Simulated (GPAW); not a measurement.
Crystal: WO3.

```xyz
8
Lattice="5.3031 0.0000 0.0000 0.0000 5.3031 0.0000 0.0000 0.0000 3.9348" Properties=species:S:1:pos:R:3 pbc="T T T"
W     0.0000    2.6515    0.2613
W     2.6515    0.0000    3.6735
O     0.0000    2.6515    1.9910
O     2.6515    0.0000    1.9438
O     1.3258    1.3258    0.0000
O     3.9773    1.3258    0.0000
O     3.9773    3.9773    0.0000
O     1.3258    3.9773    0.0000
```

Base run:

```yaml
Program: GPAW 26.7.0
Functional: revPBE
Potentials_or_basis: the program's PAW data sets (release 1.2.1) made for this functional
Cutoff: 800 eV
Basis: pw
k_mesh: 4 × 4 × 5
Occupations: fermi-dirac, width 0.05 eV
Spin: no spin polarisation
```

Its results: band gap on the k mesh 0.63 eV, indirect (least direct gap 0.64 eV); pressure 10.7 GPa; largest force 1.065 eV/Å.

**Question.** The run is repeated on the same cell with these changes: functional from revPBE to RPBE. What comes out?

**Answer.** Band gap on the k mesh 0.64 eV, indirect (least direct gap 0.64 eV); pressure 11.9 GPa; largest force 1.134 eV/Å.

Caveats: spin-orbit coupling is left out, which moves the levels of the heavy elements; the cell was measured hot, at 1200 K; forces of over 1 eV/Å show positions far from the minimum, so gaps and moduli don't describe the material at rest.

Wall time of the runs with 8 atoms in the input: revPBE band structure, 12 min; RPBE band structure, 13 min. They ran on one thread of Arm Neoverse N1. The times give a sense of scale, and aren't a controlled comparison. The hosts were shared with other jobs.
